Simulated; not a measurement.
# GaAs across functionals

```
Ga As
1.0
     0.00000    2.82685    2.82685
     2.82685    0.00000    2.82685
     2.82685    2.82685    0.00000
Ga As
1 1
Direct
  0.00000 0.00000 0.00000
  0.75000 0.75000 0.75000
```

Atoms are numbered in the order listed.

The cell is COD entry 9008845, as deposited and not checked against the literature; nothing was relaxed.

One fixed cell is solved with several functionals by full-potential LAPW, scalar-relativistically. A positive pressure means that the functional wants a larger cell.

The runs use a Γ-centred 10×10×10 k mesh, Fermi–Dirac smearing of 0.08 eV, basis error target 1 meV/atom, no spin polarisation.

Gaps under 0.4 eV may close at points that the mesh misses.

```
setting  P (GPa)  gap over the k mesh and a high-symmetry path (eV)  lowest level at Γ above −25 eV, from the valence-band top or, without a gap, the Fermi level (eV)
    PBE     3.29                                               0.52                                                                                             -14.78
    LDA    -1.84                                               0.28                                                                                             -14.88
 PBEsol     0.21                                               0.45                                                                                             -14.77
 r²SCAN     0.56                                               1.02                                                                                             -15.21
```

Time and hardware: 4 timed runs behind this (inputs of 2 atoms) took 17 to 28 s of wall time each, on one thread (processor not recorded). The program was a development build.
